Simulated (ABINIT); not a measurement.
# Te2Pt (P-3m1) in ABINIT: a series of runs, part 2 of 2

ABINIT 10.8.3 (patched build).

## 4. Projected density of states, PBE+U, collinear spin, ferromagnetic start

The input, run.abi:

```
# Datasets: ground state, then fixed potential
ndtset 2

# Pseudopotentials
pp_dirpath "./"
pseudos "Te.GGA_PBE-JTH.xml, Pt.GGA_PBE-JTH.xml"

# Structure
acell 3*1.0 Angstrom
rprim
     4.0179994500     0.0000000000     0.0000000000
    -2.0089997300     3.4796896000     0.0000000000
     0.0000000000     0.0000000000     5.2119993300
ntypat 2
znucl 52 78
natom 3
typat 1 1 2
xred
     0.3333333333     0.6666666667     0.2500000000
     0.6666666667     0.3333333333     0.7500000000
     0.0000000000     0.0000000000     0.0000000000

# Plane-wave basis
ecut 20.0
pawecutdg 40.0

# Exchange and correlation
ixc 11

# Bands and occupations
occopt 7
tsmear 0.00183747

# Spin
nsppol 2
spinat
     0.0000000000     0.0000000000     0.0000000000
     0.0000000000     0.0000000000     0.0000000000
     0.0000000000     0.0000000000     4.0000000000

# DFT+U
usepawu 1
lpawu -1 2
upawu 0.0 5.0 eV
jpawu 0.0 0.0 eV

# SCF cycle
nstep 100

# Output
iomode 3
prtwf 0
prteig 0
prtebands 0
prtden1 1
prtvha1 1
prtvclmb1 1
prtpot1 1

# Dataset 1
kptopt1 1
ngkpt1 5 5 3
nshiftk1 1
shiftk1 0.0 0.0 0.0
nband1 15
tolvrs1 1.0e-9

# Dataset 2: density of states
iscf2 -3
getden2 1
nband2 17
nbdbuf2 2
tolwfr2 1.0e-10
kptopt2 1
ngkpt2 7 7 4
nshiftk2 1
shiftk2 0.0 0.0 0.0
prtdos2 3
dosdeltae2 0.02 eV
natsph 3
iatsph 1 2 3
```

Potentials or basis: JTH PAW PBE v2.0.

Launch:

```
abinit run.abi > log 2>&1
```

run.abo:

```text
.Version 10.8.3 of ABINIT
 DATASET    1 : space group P-3 m 1 (#164); Bravais hP (primitive hexag.)
================================================================================
 Values of the parameters that define the memory need for DATASET  1.
     intxc =       0    ionmov =       0      iscf =      17    lmnmax =      18
     lnmax =       6     mgfft =      40  mpssoang =       3    mqgrid =    3001
     natom =       3  nloc_mem =       2    nspden =       2   nspinor =       1
    nsppol =       2      nsym =      12    n1xccc =       1    ntypat =       2
    occopt =       7   xclevel =       2
       mpw =        2111          nfft =       40960          nkpt =          12
 PAW method is used; the additional fine FFT grid is defined by:
   mgfftf=        60    nfftf =    121500
================================================================================
================================================================================

 DATASET    2 : space group P-3 m 1 (#164); Bravais hP (primitive hexag.)
================================================================================
 Values of the parameters that define the memory need for DATASET  2.
     intxc =       0    ionmov =       0      iscf =      -3    lmnmax =      18
     lnmax =       6     mgfft =      40  mpssoang =       3    mqgrid =    3001
     natom =       3  nloc_mem =       2    nspden =       2   nspinor =       1
    nsppol =       2      nsym =      12    n1xccc =       1    ntypat =       2
    occopt =       7   xclevel =       2
       mpw =        2132          nfft =       40960          nkpt =          28
 PAW method is used; the additional fine FFT grid is defined by:
   mgfftf=        60    nfftf =    121500
================================================================================
================================================================================

--------------------------------------------------------------------------------
------------- Echo of variables that govern the present computation ------------
--------------------------------------------------------------------------------
 -outvars: echo values of preprocessed input variables --------
            acell      1.8897261259E+00  1.8897261259E+00  1.8897261259E+00 Bohr
              amu      1.27600000E+02  1.95080000E+02
        dosdeltae1     0.00000000E+00 Hartree
        dosdeltae2     7.34986444E-04 Hartree
             ecut      2.00000000E+01 Hartree
           getden1          0
           getden2          1
           iatsph2       1    2    3
             iscf1         17
             iscf2         -3
              ixc          11
           jdtset        1    2
         kptrlatt1       5    0    0      0    5    0      0    0    3
         kptrlatt2       7    0    0      0    7    0      0    0    4
          kptrlen1     2.95477539E+01
          kptrlen2     3.93970052E+01
            lpawu          -1       2
            natom           3
           natsph2       3
            nband1         15
            nband2         17
           nbdbuf1          0
           nbdbuf2          2
           ndtset           2
            ngfft          32      32      40
          ngfftdg          45      45      60
             nkpt1         12
             nkpt2         28
           nspden           2
           nsppol           2
            nstep         100
             nsym          12
           ntypat           2
           occopt           7
        pawecutdg      4.00000000E+01 Hartree
         pawxcdev           0
           prtdos1          0
           prtdos2          3
        prtebands           0
           prteig           0
           prtpot1          1
[... 418 lines left out ...]
 Total magnetization (exact up - dn):                          0.000014

 ---------- DFT+U DATA ---------------------------------------------------

 ====== For Atom     3, occupations for correlated orbitals. lpawu =   2

 Atom   3. Occ. for lpawu and for spin  1 =   3.93504
 Atom   3. Occ. for lpawu and for spin  2 =   3.93503
 => On atom   3,  local Mag. for lpawu is       -0.000010

 == Occupation matrix for correlated orbitals:

 Occupation matrix for spin  1
     0.78848    0.00000    0.00000    0.08154    0.00000
     0.00000    0.75172    0.00000    0.00000    0.08154
     0.00000    0.00000    0.85463    0.00000    0.00000
     0.08154    0.00000    0.00000    0.75172    0.00000
     0.00000    0.08154    0.00000    0.00000    0.78848

 Occupation matrix for spin  2
     0.78848    0.00000    0.00000    0.08154    0.00000
     0.00000    0.75172    0.00000    0.00000    0.08154
     0.00000    0.00000    0.85463    0.00000    0.00000
     0.08154    0.00000    0.00000    0.75172    0.00000
     0.00000    0.08154    0.00000    0.00000    0.78848

================================================================================

 ----iterations are completed or convergence reached----

 Mean square residual over all n,k,spin=   73.638E-12; max=  99.984E-12
 reduced coordinates (array xred) for    3 atoms
       0.333333333333      0.666666666667      0.250000000000
       0.666666666667      0.333333333333      0.750000000000
       0.000000000000      0.000000000000      0.000000000000

 cartesian coordinates (angstrom) at end:
    1     -0.00000000333333     2.31979306666667     1.30299983250000
    2      2.00899972333333     1.15989653333333     3.90899949750000
    3      0.00000000000000     0.00000000000000     0.00000000000000
 length scales=  1.889726125908  1.889726125908  1.889726125908 bohr
              =  1.000000000000  1.000000000000  1.000000000000 angstroms
 Eigenvalues (hartree) for nkpt=  28  k points, SPIN UP:
 kpt#   1, nband= 17, wtk=  0.00510, kpt=  0.0000  0.0000  0.0000 (reduced coord)
  -0.65952   -0.53182   -0.39724   -0.36829   -0.36829   -0.30995   -0.30995   -0.25783
  -0.15616   -0.15616   -0.09805   -0.09805   -0.08587   -0.03354    0.02646    0.08925
   0.08925
      occupation numbers for kpt#   1
   1.00000    1.00000    1.00000    1.00000    1.00000    1.00000    1.00000    1.00000
   1.00000    1.00000    0.00000    0.00000    0.00000    0.00000    0.00000    0.00000
   0.00000
 prteigrs : prtvol=0 or 1, do not print more k-points.

 Eigenvalues (hartree) for nkpt=  28  k points, SPIN DOWN:
 kpt#   1, nband= 17, wtk=  0.00510, kpt=  0.0000  0.0000  0.0000 (reduced coord)
  -0.65952   -0.53182   -0.39724   -0.36829   -0.36829   -0.30995   -0.30995   -0.25783
  -0.15616   -0.15616   -0.09805   -0.09805   -0.08587   -0.03354    0.02646    0.08925
   0.08925
      occupation numbers for kpt#   1
   1.00000    1.00000    1.00000    1.00000    1.00000    1.00000    1.00000    1.00000
   1.00000    1.00000    0.00000    0.00000    0.00000    0.00000    0.00000    0.00000
   0.00000
 prteigrs : prtvol=0 or 1, do not print more k-points.

--- !EnergyTerms
iteration_state     : {dtset: 2, }
comment             : Components of total free energy in Hartree
kinetic             :  1.27439925670892E+01
hartree             :  8.45832510414469E+00
xc                  : -1.10133351365300E+01
Ewald energy        : -4.08885142247591E+01
psp_core            :  1.12837556280016E+01
local_psp           : -2.46645438270505E+01
PAW spherical_terms :  5.88344074125836E-01
internal            : -4.34919758149782E+01
'-kT*entropy'       : -1.07437634380090E-04
total_energy        : -4.34920832526126E+01
total_energy_eV     : -1.18347987602920E+03
...

--- !EnergyTermsDC
iteration_state     : {dtset: 2, }
comment             : '"Double-counting" decomposition of free energy'
band_energy         : -7.66170792731351E+00
Ewald energy        : -4.08885142247591E+01
psp_core            :  1.12837556280016E+01
xc_dc               : -1.00975580890644E+01
PAW spherical_terms :  3.82130151769461E+00
internal            : -4.35427230954408E+01
'-kT*entropy'       : -1.07437634380090E-04
total_energy_dc     : -4.35428305330751E+01
total_energy_dc_eV  : -1.18486077987880E+03
...

--- !EnergyTermsWithPAWCore
iteration_state     : {dtset: 2, }
comment             : 'Components of total free energy, including PAW core contributions'
Total energy        : -3.20027611801874E+04
Total energy DC     : -3.20028119274678E+04
Total energy (eV)   : -8.70839495411965E+05
Total energy DC (eV): -8.70840876315815E+05
...

== END DATASET(S) ==============================================================
================================================================================

 -outvars: echo values of variables after computation  --------
            acell      1.8897261259E+00  1.8897261259E+00  1.8897261259E+00 Bohr
           etotal1    -4.3543556596E+01
           etotal2    -4.3543556596E+01
            fcart1     1.5130703124E-26  4.0184291375E-26  1.7146717726E-02
                      -3.0261406247E-27 -3.3195718949E-26 -1.7146717726E-02
                      -1.2104562499E-26 -6.9885724267E-27 -0.0000000000E+00
            rprim      4.0179994500E+00  0.0000000000E+00  0.0000000000E+00
                      -2.0089997300E+00  3.4796896000E+00  0.0000000000E+00
                       0.0000000000E+00  0.0000000000E+00  5.2119993300E+00
           strten1    -3.0608481423E-04 -3.0608486508E-04 -2.3973862827E-04
                       0.0000000000E+00  0.0000000000E+00  3.2531158088E-11
           xangst     -3.3333335583E-09  2.3197930667E+00  1.3029998325E+00
                       2.0089997233E+00  1.1598965333E+00  3.9089994975E+00
                       0.0000000000E+00  0.0000000000E+00  0.0000000000E+00
             xred      3.3333333333E-01  6.6666666667E-01  2.5000000000E-01
                       6.6666666667E-01  3.3333333333E-01  7.5000000000E-01
                       0.0000000000E+00  0.0000000000E+00  0.0000000000E+00
 Calculation completed.
```

It took 3.7 min on 1 thread of Arm Neoverse V2, shared host; peak memory 0.23 GiB.

Results:

* Free energy: -1184.8805 eV
* Pressure: 8.4 GPa
* Largest force: 0.882 eV/Å
* Band gap on the k mesh: none (metal or under the smearing width)
* Net moment: 0.00 μB per cell
* Valence electrons inside the program's atomic spheres: Te 3.11; Pt 8.82

Forces in eV/Å, atoms in the order of the input:
```
Te   0.000  0.000  0.882
Te   0.000  0.000 -0.882
Pt   0.000  0.000  0.000
```

Stress tensor (GPa, compression positive):
```
9.01 0.00 0.00
0.00 9.01 0.00
0.00 0.00 7.05
```

Levels at points of the mesh, in eV from the Fermi level:
Spin up:
```tsv
k point	band 7	band 8	band 9	band 10	band 11	band 12	band 13	band 14	band 15
(0.00, 0.00, 0.00)	-4.54	-3.12	-0.35	-0.35	1.23	1.23	1.56	2.98	4.61
```
Spin down:
| k point | band 7 | band 8 | band 9 | band 10 | band 11 | band 12 | band 13 | band 14 | band 15 |
| --- | --- | --- | --- | --- | --- | --- | --- | --- | --- |
| (0.00, 0.00, 0.00) | -4.54 | -3.12 | -0.35 | -0.35 | 1.23 | 1.23 | 1.56 | 2.98 | 4.61 |

States per cell in windows of 0.5 eV (zero at the Fermi level; states under -8 eV left out):
| from (eV) | up | down | Pt3 d | Te2 p | Te1 p | Pt3 s | Pt3 p | Te2 d |
| --- | --- | --- | --- | --- | --- | --- | --- | --- |
| -8.0 | 0.00 | 0.00 | 0.00 | 0.00 | 0.00 | 0.00 | 0.00 | 0.00 |
| -7.5 | 0.04 | 0.04 | 0.02 | 0.01 | 0.01 | 0.01 | 0.00 | 0.00 |
| -7.0 | 0.57 | 0.57 | 0.30 | 0.11 | 0.11 | 0.09 | 0.01 | 0.00 |
| -6.5 | 0.56 | 0.56 | 0.41 | 0.10 | 0.10 | 0.04 | 0.01 | 0.00 |
| -6.0 | 1.01 | 1.01 | 0.98 | 0.17 | 0.17 | 0.03 | 0.02 | 0.01 |
| -5.5 | 0.92 | 0.92 | 0.95 | 0.13 | 0.13 | 0.05 | 0.02 | 0.01 |
| -5.0 | 1.48 | 1.48 | 2.02 | 0.11 | 0.11 | 0.05 | 0.02 | 0.01 |
| -4.5 | 0.81 | 0.81 | 1.12 | 0.06 | 0.06 | 0.04 | 0.01 | 0.00 |
| -4.0 | 0.49 | 0.49 | 0.46 | 0.07 | 0.07 | 0.06 | 0.02 | 0.00 |
| -3.5 | 0.56 | 0.56 | 0.42 | 0.12 | 0.12 | 0.03 | 0.03 | 0.00 |
| -3.0 | 0.58 | 0.58 | 0.30 | 0.16 | 0.16 | 0.01 | 0.06 | 0.00 |
| -2.5 | 0.52 | 0.52 | 0.24 | 0.16 | 0.16 | 0.01 | 0.06 | 0.00 |
| -2.0 | 0.51 | 0.51 | 0.17 | 0.17 | 0.17 | 0.01 | 0.05 | 0.00 |
| -1.5 | 0.39 | 0.39 | 0.10 | 0.15 | 0.15 | 0.01 | 0.04 | 0.00 |
| -1.0 | 0.30 | 0.30 | 0.07 | 0.12 | 0.12 | 0.00 | 0.03 | 0.00 |
| -0.5 | 0.12 | 0.12 | 0.04 | 0.05 | 0.05 | 0.00 | 0.01 | 0.00 |
| 0.0 | 0.20 | 0.20 | 0.10 | 0.06 | 0.06 | 0.00 | 0.01 | 0.00 |
| 0.5 | 0.51 | 0.51 | 0.28 | 0.15 | 0.15 | 0.01 | 0.01 | 0.01 |
| 1.0 | 0.42 | 0.42 | 0.21 | 0.14 | 0.14 | 0.01 | 0.01 | 0.01 |
| 1.5 | 0.65 | 0.65 | 0.30 | 0.24 | 0.24 | 0.01 | 0.01 | 0.01 |
| 2.0 | 0.29 | 0.29 | 0.14 | 0.12 | 0.12 | 0.00 | 0.00 | 0.00 |
| 2.5 | 0.00 | 0.00 | 0.00 | 0.00 | 0.00 | 0.00 | 0.00 | 0.00 |
| 3.0 | 0.01 | 0.01 | 0.00 | 0.00 | 0.00 | 0.00 | 0.00 | 0.00 |
| 3.5 | 0.32 | 0.32 | 0.04 | 0.04 | 0.04 | 0.11 | 0.01 | 0.02 |
| 4.0 | 0.46 | 0.46 | 0.04 | 0.07 | 0.07 | 0.15 | 0.03 | 0.03 |
| 4.5 | 0.23 | 0.23 | 0.02 | 0.04 | 0.04 | 0.07 | 0.01 | 0.01 |
| 5.0 | 0.51 | 0.51 | 0.05 | 0.05 | 0.05 | 0.06 | 0.04 | 0.03 |
| 5.5 | 0.35 | 0.35 | 0.03 | 0.03 | 0.03 | 0.03 | 0.03 | 0.02 |
| 6.0 | 0.22 | 0.22 | 0.02 | 0.02 | 0.02 | 0.01 | 0.03 | 0.02 |
| 6.5 | 0.46 | 0.46 | 0.03 | 0.03 | 0.03 | 0.01 | 0.07 | 0.04 |
| 7.0 | 0.62 | 0.62 | 0.03 | 0.04 | 0.04 | 0.01 | 0.11 | 0.06 |
| 7.5 | 0.40 | 0.40 | 0.02 | 0.03 | 0.03 | 0.01 | 0.06 | 0.04 |

Eigenvalues of the final occupation matrices:
| site | spin | trace | eigenvalues |
| --- | --- | --- | --- |
| atom 3 | 1 | 3.94 | 0.69 0.69 0.85 0.85 0.85 |
| atom 3 | 2 | 3.94 | 0.69 0.69 0.85 0.85 0.85 |

Caveat: the k mesh is coarse (spacing up to 0.40 Å⁻¹), so the values aren't converged; the U is typed as a test and isn't derived for this compound.

## 5. The runs side by side

| task | level | potentials or basis | U | k mesh | k mesh for the DOS | mesh quality | gap on the mesh (eV) | pressure (GPa) | moment (μB) | largest force (eV/Å) |
| --- | --- | --- | --- | --- | --- | --- | --- | --- | --- | --- |
| single point | LDA+U | JTH PAW LDA v2.0 | Pt d U = 5 eV | 6 × 6 × 4 | - | not flagged | none | 1.4 | 0.00 | 0.72 |
| single point | PBE+U | JTH PAW PBE v2.0 | Pt d U = 5 eV, J = 0.5 eV | 6 × 6 × 4 | - | not flagged | none | 8.3 | 0.00 | 1.14 |
| projected density of states | PBE+U | JTH PAW PBE v2.0 | Pt d U = 5 eV | 5 × 5 × 3 | 7 × 7 × 4 | coarse | none | 8.4 | 0.00 | 0.88 |

Alike in all rows: spin collinear, ferromagnetic start; cell as given; cutoff (eV) 544; smearing gaussian 0.05 eV.

Caveats: some runs use coarse meshes; the U is typed as a test and isn't derived for this compound; forces of over 1 eV/Å show positions far from the minimum, so gaps and moduli don't describe the material at rest (some runs).

Absolute energies hang on the potentials; compare differences alone.
